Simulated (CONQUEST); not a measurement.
# ZnSe (Stilleite) (F-43m) in CONQUEST: further runs

The runs below take ZnSe (Stilleite) through single point, with PBE.

Everything below comes from runs of CONQUEST 1.3. Logs are shortened: lines on timing, memory, paths and dates and some standing lists are left out, and cuts for length are marked.

**Experimental background.**

“Alloy Disordering Effects on the Thermal Conductivity and Energy Gap Temperature Dependence of Cd1−xZnxSe Ternary Crystals Grown by the Bridgman Method”, 2023, pmc:10253836 reports, for a bulk crystal of ZnSe at 300 K: band gap 2.695 ± 0.003 eV (an exciton energy, a little under the gap).

The runs below are set against these values where they give the same quantity.

**1. Starting point**

Symmetry: F-43m, No. 216, cubic system. The conventional cell has a = 5.668 Å, b = 5.668 Å, c = 5.668 Å, α = 90.00°, β = 90.00°, γ = 90.00°. Se (site symmetry -43m) has 4 Zn at 2.45 Å as nearest neighbours. Around Zn (site symmetry -43m) lie 4 Se at 2.45 Å.

**2. Single point, PBE**

File Conquest_input:

```
IO.Title ZnSe
IO.Coordinates coords.dat
IO.FractionalAtomicCoords T
IO.Iprint 2
IO.Iprint_init 1
General.NumberOfSpecies 2
General.PseudopotentialType hamann
AtomMove.TypeOfRun static
AtomMove.FullStress T
Grid.GridCutoff 120
DM.SolutionMethod diagon
Diag.MPMesh T
Diag.GammaCentred T
Diag.MPMeshX 8
Diag.MPMeshY 8
Diag.MPMeshZ 6
Diag.kT 0.00183747
minE.SCTolerance 1e-6
SC.MaxIters 100
IO.AtomChargeOutput T
%block ChemicalSpeciesLabel
1 78.960 Se
2 65.390 Zn
%endblock
```

File coords.dat:

```
    7.5732633803     0.0000000000     0.0000000000
    0.0000000000     7.5732633803     0.0000000000
    0.0000000000     0.0000000000    10.7102117839
4
  0.0000000000   0.5000000000   0.2500000000 1 T T T
  0.5000000000   0.0000000000   0.7500000000 1 T T T
  0.0000000000   0.0000000000   0.0000000000 2 T T T
  0.5000000000   0.5000000000   0.5000000000 2 T T T
```

Potentials or basis: PseudoDojo NC PBE, SZP, grid cutoff 120 Ha.

Started as:

```console
$ Conquest
```

The program printed:

```text
Simulation cell dimensions:     7.5733 a0 x     7.5733 a0 x    10.7102 a0

      Atomic coordinates (a0)
         Atom         X         Y         Z  Species
            1    0.0000    3.7866    2.6776        1
            2    3.7866    0.0000    8.0327        1
            3    0.0000    0.0000    0.0000        2
            4    3.7866    3.7866    5.3551        2

         Monkhorst-Pack mesh:   8 x   8 x   6 gamma-centred
        This calculation includes non-local pseudopotentials,
         with a maximum core radius of      6.36632333

    Job title: ZnSe
    Job to be run: static calculation

[... 5 lines left out ...]
      Using Fermi-Dirac smearing

    Integration grid size:     40 x   40 x   60

    Integration grid spacing:  0.189 a0 x 0.189 a0 x 0.179 a0

    Number of species:  2
    --------------------------------------------------------
    |   #  mass (au)  Charge (e)  SF Rad (a0)  NSF  Label  |
    --------------------------------------------------------
    |   1     78.960      16.000        6.627   14  Se     |
    |   2     65.390      20.000        6.627   13  Zn     |
    --------------------------------------------------------
          SCF tolerance:                 0.00000100
          SCF iterations:               100

    The functional used will be GGA PBE96

           radial cut-off to be used is taken to be max PAO cut-off radius for this species:    6.366323

           greatest ang. mom. for making density from PAOs:  2

           radial cut-off to be used is taken to be max PAO cut-off radius for this species:    6.252882

           greatest ang. mom. for making density from PAOs:  2
    Minimum blocs/proc is     1500. Maximum blocs/proc is     1500
    set_atom_dens: In set_atomic_density, electrons :      72.000000000000
 matrix_size & matrix_size_padH =           54          54

    Screened ion int: energy:    -545.161706006287 Ha

    new_SC_potl: Starting.  Tolerance:  0.10000E-05

    PulayMixSC: Starting Pulay mixing, A_up =  0.500 A_dn =  0.500
    PulayMixSC: Spin non-polarised calculation.
          Harris-Foulkes Energy            :      -660.614416176940040 Ha
          (TS=0 as O(N) or entropic contribution is negligible)
          DFT Total Energy                 :      -660.556476054032032 Ha
          Total number of electrons        :        71.999999999999673
    PulayMixSC: Pulay iteration     1 residual:              0.13735E-02
          Harris-Foulkes Energy            :      -660.583378091616169 Ha
          (TS=0 as O(N) or entropic contribution is negligible)
          DFT Total Energy                 :      -660.581854714885822 Ha
          Total number of electrons        :        72.000021777355457
    PulayMixSC: Pulay iteration     2 residual:              0.43982E-03
          Harris-Foulkes Energy            :      -660.582272595417294 Ha
          (TS=0 as O(N) or entropic contribution is negligible)
          DFT Total Energy                 :      -660.582149726984198 Ha
          Total number of electrons        :        72.000035073685893
    PulayMixSC: Pulay iteration     3 residual:              0.18540E-03
          Harris-Foulkes Energy            :      -660.582179252217657 Ha
          (TS=0 as O(N) or entropic contribution is negligible)
          DFT Total Energy                 :      -660.582172917507933 Ha
          Total number of electrons        :        72.000044070252414
    PulayMixSC: Pulay iteration     4 residual:              0.27290E-04
          Harris-Foulkes Energy            :      -660.582174428277767 Ha
          (TS=0 as O(N) or entropic contribution is negligible)
          DFT Total Energy                 :      -660.582174405370097 Ha
          Total number of electrons        :        72.000044534264248
    PulayMixSC: Pulay iteration     5 residual:              0.20652E-05
          Harris-Foulkes Energy            :      -660.582174409771937 Ha
          (TS=0 as O(N) or entropic contribution is negligible)
          DFT Total Energy                 :      -660.582174407208640 Ha
          Total number of electrons        :        72.000044551597682
    PulayMixSC: Pulay iteration     6 residual:              0.33452E-06
    PulayMixSC: Reached SCF tolerance of  0.33452E-06 after      6 iterations
      | Number of electrons      =        72.000045
      |* band energy as 2Tr[K.H] =      -109.867760519120452 Ha
      |  screened ion-ion energy =      -545.161706006286636 Ha
      |  Ha correction           =         3.170214956841999 Ha
      |  XC correction           =        -8.722937655381815 Ha
      |* Harris-Foulkes energy   =      -660.582174409771937 Ha
      |* DFT total energy        =      -660.582174407208640 Ha
      |  estimated accuracy      =        -0.000000002563297 Ha

    force: Forces on atoms (Ha/a0)
    force:  Atom   X              Y              Z
    force:     1  -0.0000000000  -0.0000000000  -0.0000000000
    force:     2  -0.0000000000  -0.0000000000  -0.0000000000
    force:     3  -0.0000000000   0.0000000000  -0.0000000000
    force:     4  -0.0000000000  -0.0000000000   0.0000000000

    force: Maximum force :        0.00000000(Ha/a0) on atom         4 in z direction
    force: Force Residual:        0.00000000 Ha/a0
    force: Total stress:         -5.44397787     0.00000000     0.00000000 GPa
                             0.00000000    -5.44397787     0.00000000
                             0.00000000     0.00000000    -5.31846907
    force: Average pressure:      5.40214160 GPa

    force: Finished force
    get_E_and_F: Change in energy during last step of electronic optimisation:  0.18506E-07

    BIBLIOGRAPHY: Please consider citing the following references in the conquest.bib file

    CONQUEST:         Bowler2002pt, Miyazaki2004, Nakata2020
    Basis:            Bowler2019
    DM:               Bowler:2006xr
    Pseudopotentials: Hamann2013, Bowler2019
    XC functional:    Perdew1996
```

It took 66 s on 1 thread of Intel Xeon Platinum 8259CL at 2.50GHz (Skylake/Cascade Lake), shared host; peak memory 0.43 GiB.

What came out:

```yaml
Free_energy: -17975.3567 eV
Pressure: 5.4 GPa
Band_gap_on_the_k_mesh: 1.67 eV
Mulliken_charges: Se -0.38; Zn +0.38 e
```

Caveat: the atomic basis is small; Mulliken charges move with the basis; the basis of atomic orbitals isn't converged, which shifts pressures, moduli and gaps; the run breaks the cell's symmetry a little.

**3. Single point, PBE**

Conquest_input, as its differences from that of step 2:

```diff
@@ -13,5 +13,5 @@
 Diag.GammaCentred T
-Diag.MPMeshX 8
-Diag.MPMeshY 8
-Diag.MPMeshZ 6
+Diag.MPMeshX 7
+Diag.MPMeshY 7
+Diag.MPMeshZ 5
 Diag.kT 0.00183747
```

coords.dat is that of step 2.

Potentials or basis: PseudoDojo NC PBE, DZP, grid cutoff 120 Ha.

Started as:

```console
$ Conquest
```

Wall time 37 s (1 thread of Intel Xeon 6975P-C (Granite Rapids), shared host); peak memory 0.59 GiB.

Results (log left out):

| Quantity | Value |
| --- | --- |
| Free energy | -17975.8814 eV |
| Pressure | 4.3 GPa |
| Band gap on the k mesh | 1.49 eV |
| Mulliken charges | Se -0.11; Zn +0.11 e |

Caveat: Mulliken charges move with the basis; an odd mesh through Γ misses points on the zone boundary, where band edges often lie; the basis of atomic orbitals isn't converged, which shifts pressures, moduli and gaps; the run breaks the cell's symmetry a little.

**4. Single point, PBE**

Conquest_input is that of step 3.

coords.dat is that of step 3.

Potentials or basis: PseudoDojo NC PBE, DZ, grid cutoff 120 Ha.

Started as:

```console
$ Conquest
```

The program printed:

```text
Simulation cell dimensions:     7.5733 a0 x     7.5733 a0 x    10.7102 a0

      Atomic coordinates (a0)
         Atom         X         Y         Z  Species
            1    0.0000    3.7866    2.6776        1
            2    3.7866    0.0000    8.0327        1
            3    0.0000    0.0000    0.0000        2
            4    3.7866    3.7866    5.3551        2

         Monkhorst-Pack mesh:   7 x   7 x   5 gamma-centred
        This calculation includes non-local pseudopotentials,
         with a maximum core radius of      6.36632333

    Job title: ZnSe
    Job to be run: static calculation

    Ground state search:
      Support functions represented with PAO basis
      1:1 PAO to SF mapping
      Non-spin-polarised electrons
      Solving for the K matrix using diagonalisation
      Using Fermi-Dirac smearing

    Integration grid size:     40 x   40 x   60

    Integration grid spacing:  0.189 a0 x 0.189 a0 x 0.179 a0

    Number of species:  2
    --------------------------------------------------------
    |   #  mass (au)  Charge (e)  SF Rad (a0)  NSF  Label  |
    --------------------------------------------------------
    |   1     78.960      16.000        6.627   13  Se     |
    |   2     65.390      20.000        6.627   16  Zn     |
    --------------------------------------------------------
          SCF tolerance:                 0.00000100
          SCF iterations:               100

    The functional used will be GGA PBE96

           radial cut-off to be used is taken to be max PAO cut-off radius for this species:    6.366323

           greatest ang. mom. for making density from PAOs:  2

           radial cut-off to be used is taken to be max PAO cut-off radius for this species:    6.252882

           greatest ang. mom. for making density from PAOs:  2
    Minimum blocs/proc is     1500. Maximum blocs/proc is     1500
    set_atom_dens: In set_atomic_density, electrons :      72.000000000000
 matrix_size & matrix_size_padH =           58          58

    Screened ion int: energy:    -545.161706006287 Ha

    new_SC_potl: Starting.  Tolerance:  0.10000E-05

    PulayMixSC: Starting Pulay mixing, A_up =  0.500 A_dn =  0.500
    PulayMixSC: Spin non-polarised calculation.
          Harris-Foulkes Energy            :      -660.541366549518784 Ha
          (TS=0 as O(N) or entropic contribution is negligible)
          DFT Total Energy                 :      -660.442606405680181 Ha
          Total number of electrons        :        71.999999999999673
    PulayMixSC: Pulay iteration     1 residual:              0.15710E-02
          Harris-Foulkes Energy            :      -660.491271382550622 Ha
          (TS=0 as O(N) or entropic contribution is negligible)
          DFT Total Energy                 :      -660.490071710649772 Ha
          Total number of electrons        :        72.000014153137514
    PulayMixSC: Pulay iteration     2 residual:              0.58589E-03
          Harris-Foulkes Energy            :      -660.490422479672816 Ha
          (TS=0 as O(N) or entropic contribution is negligible)
          DFT Total Energy                 :      -660.490131765704973 Ha
          Total number of electrons        :        72.000021251629391
    PulayMixSC: Pulay iteration     3 residual:              0.29262E-03
          Harris-Foulkes Energy            :      -660.490151671854278 Ha
          (TS=0 as O(N) or entropic contribution is negligible)
          DFT Total Energy                 :      -660.490151746110541 Ha
          Total number of electrons        :        72.000028664859627
    PulayMixSC: Pulay iteration     4 residual:              0.54296E-05
          Harris-Foulkes Energy            :      -660.490151777212304 Ha
          (TS=0 as O(N) or entropic contribution is negligible)
          DFT Total Energy                 :      -660.490151769355407 Ha
          Total number of electrons        :        72.000028869853509
    PulayMixSC: Pulay iteration     5 residual:              0.12010E-05
          Harris-Foulkes Energy            :      -660.490151774200626 Ha
          (TS=0 as O(N) or entropic contribution is negligible)
          DFT Total Energy                 :      -660.490151773132197 Ha
          Total number of electrons        :        72.000028904013035
    PulayMixSC: Pulay iteration     6 residual:              0.21322E-06
    PulayMixSC: Reached SCF tolerance of  0.21322E-06 after      6 iterations
      | Number of electrons      =        72.000029
      |* band energy as 2Tr[K.H] =      -108.804396939406971 Ha
      |  screened ion-ion energy =      -545.161706006286636 Ha
      |  Ha correction           =         2.154496241562837 Ha
      |  XC correction           =        -8.678540612506342 Ha
      |* Harris-Foulkes energy   =      -660.490151774200626 Ha
      |* DFT total energy        =      -660.490151773132197 Ha
      |  estimated accuracy      =        -0.000000001068429 Ha

    force: Forces on atoms (Ha/a0)
    force:  Atom   X              Y              Z
    force:     1  -0.0000000000  -0.0000000000  -0.0000000000
    force:     2  -0.0000000000   0.0000000000  -0.0000000000
    force:     3  -0.0000000000  -0.0000000000  -0.0000000000
    force:     4  -0.0000000000  -0.0000000000  -0.0000000000

    force: Maximum force :        0.00000000(Ha/a0) on atom         3 in z direction
    force: Force Residual:        0.00000000 Ha/a0
    force: Total stress:         -6.36595669     0.00000000     0.00000000 GPa
                             0.00000000    -6.36595669     0.00000000
                             0.00000000     0.00000000    -6.17719444
    force: Average pressure:      6.30303594 GPa

    force: Finished force
    get_E_and_F: Change in energy during last step of electronic optimisation:  0.30117E-08

    BIBLIOGRAPHY: Please consider citing the following references in the conquest.bib file

    CONQUEST:         Bowler2002pt, Miyazaki2004, Nakata2020
    Basis:            Bowler2019
    DM:               Bowler:2006xr
    Pseudopotentials: Hamann2013, Bowler2019
    XC functional:    Perdew1996
```

Wall time 21 s (1 thread of Intel Xeon 6975P-C (Granite Rapids), shared host); peak memory 0.46 GiB.

What came out:

```yaml
Free_energy: -17972.8526 eV
Pressure: 6.3 GPa
Band_gap_on_the_k_mesh: 1.16 eV
Mulliken_charges: Se -1.02; Zn +1.02 e
```

Caveat: the atomic basis is small; Mulliken charges move with the basis; an odd mesh through Γ misses points on the zone boundary, where band edges often lie; the basis of atomic orbitals isn't converged, which shifts pressures, moduli and gaps; the run breaks the cell's symmetry a little.

**5. Single point, PBE**

Conquest_input is that of step 4.

coords.dat is that of step 4.

Potentials or basis: PseudoDojo NC PBE, SZP, grid cutoff 120 Ha.

Started as:

```console
$ Conquest
```

It took 18 s on 1 thread of Intel Xeon 6975P-C (Granite Rapids), shared host; peak memory 0.43 GiB.

It converged, with:

```
Free energy            : -17975.3559 eV
Pressure               : 5.4 GPa
Band gap on the k mesh : 1.67 eV
Mulliken charges       : Se -0.38; Zn +0.38 e
```

Caveat: the atomic basis is small; Mulliken charges move with the basis; an odd mesh through Γ misses points on the zone boundary, where band edges often lie; the basis of atomic orbitals isn't converged, which shifts pressures, moduli and gaps; the run breaks the cell's symmetry a little.

(Continued in part 2 of 2.)
